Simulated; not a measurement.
The system is MoPt2.

```
CELL_PARAMETERS angstrom
-1.37400 1.95750 4.11900
1.37400 -1.95750 4.11900
1.37400 1.95750 -4.11900
ATOMIC_POSITIONS crystal
Pt 0.35300 0.35300 0.00000
Pt 0.64700 0.64700 0.00000
Mo 0.00000 0.00000 0.00000
```

| Quantity | Value |
| --- | --- |
| Program | unnamed code |
| Task | relaxation of cell and atoms |
| Functional | PBEsol |
| Potentials or basis | built-in PAW |
| Cutoff | 420 eV (not typed: the program's choice for these potentials) |
| k mesh | 12 × 12 × 12 |
| Occupations | fermi-dirac, width 0.05 eV |
| Spin | no spin polarisation |

At the start: volume 14.77 Å³/atom.

Q: Where does the relaxation end?

A: It ends after 7 steps and the volume is 14.87 Å³/atom (+0.7 %); space group Immm (No. 71, to 0.05 Å).

The path:
```tsv
step	energy change (eV)	largest force (eV/Å)	volume (Å³)
1	0.0000	4.9336	44.31
2	-0.5028	1.3793	44.11
3	-0.5829	0.2964	45.04
4	-0.5918	0.0446	44.50
5	-0.5921	0.0004	44.61
6	-0.5921	0.0002	44.61
7	-0.5922	0.0002	44.61
```

Final structure:
```
CELL_PARAMETERS angstrom
-1.37582 1.96163 4.13267
1.37582 -1.96163 4.13267
1.37582 1.96163 -4.13267
ATOMIC_POSITIONS crystal
Pt 0.33665 0.33665 0.00000
Pt 0.66335 0.66335 0.00000
Mo 0.00000 0.00000 0.00000
```

Caveat: the plane-wave basis is chosen anew once the cell has moved, so the energies of steps on either side of that aren't comparable; the PAW data sets come from PBE, with cores solved anew for the run's functional, which leaves a small shift of forces and pressure.

Run time: the PBEsol cell relaxation behind this (3 atoms in its input) took 74 s (wall time) on 2 threads of AMD EPYC 7R43 (Zen 3), with a peak memory of 0.65 GiB. Command: `dft run input.yaml --threads 2 --pin off --max-ram 5632MiB --backend cpu --events-out ev --progress --plain --runs-dir out`. The host was shared with other jobs. The program was a development build.
